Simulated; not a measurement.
**MgPd: distorted cells**

These are results of an electronic-structure code, DFT PBE, scalar-relativistic, plane waves, PAW, not measurements.

Plane waves to 420 eV, a k mesh through Γ of 14×14×14 on the computed 2-atom cell and Gaussian smearing (0.10 eV); no spin polarisation.

Reference cell:

```xyz
2
Lattice="3.1600 0.0000 0.0000 0.0000 3.1600 0.0000 0.0000 0.0000 3.1600" Properties=species:S:1:pos:R:3 pbc="T T T"
Mg    0.0000    0.0000    0.0000
Pd    1.5800    1.5800    1.5800
```

Each variant moves atoms of this cell by the vectors given, if any (Å), and then applies a symmetric strain (tensor components, Cartesian axes). The reference cell isn't relaxed at this level. Energies are per atom at zero smearing, counted from the lowest variant. Pressure is positive in compression.

1. strain (xx yy zz yz xz xy, %) -3.80 -3.80 -3.80 0.00 0.00 0.00
2. strain (xx yy zz yz xz xy, %) 4.94 4.94 4.94 0.00 0.00 0.00
3. strain (xx yy zz yz xz xy, %) 2.20 2.20 2.20 0.00 0.00 0.00
4. strain (xx yy zz yz xz xy, %) -0.64 -0.64 -0.64 0.00 0.00 0.00
5. strain (xx yy zz yz xz xy, %) -3.38 -3.38 -3.38 0.00 0.00 0.00

| result | ΔE (meV/atom) | P (GPa) |
| --- | --- | --- |
| A | 0.0 | -3.47 |
| B | 77.7 | 16.05 |
| C | 54.0 | -8.50 |
| D | 1.3 | 4.49 |
| E | 97.3 | 18.23 |

Question: Which variant gave which result?

Answer: A is 3, B is 5, C is 2, D is 4, E is 1. The pressure falls as the cell grows: from the smallest volume to the largest the variants are 1, 5, 4, 3, 2.

Run times: 5 timed runs behind this (PBE single point; inputs of 2 atoms) took 3.5 to 4.6 s of wall time each (median 3.9 s), on one thread (processor not recorded). The program was a development build.
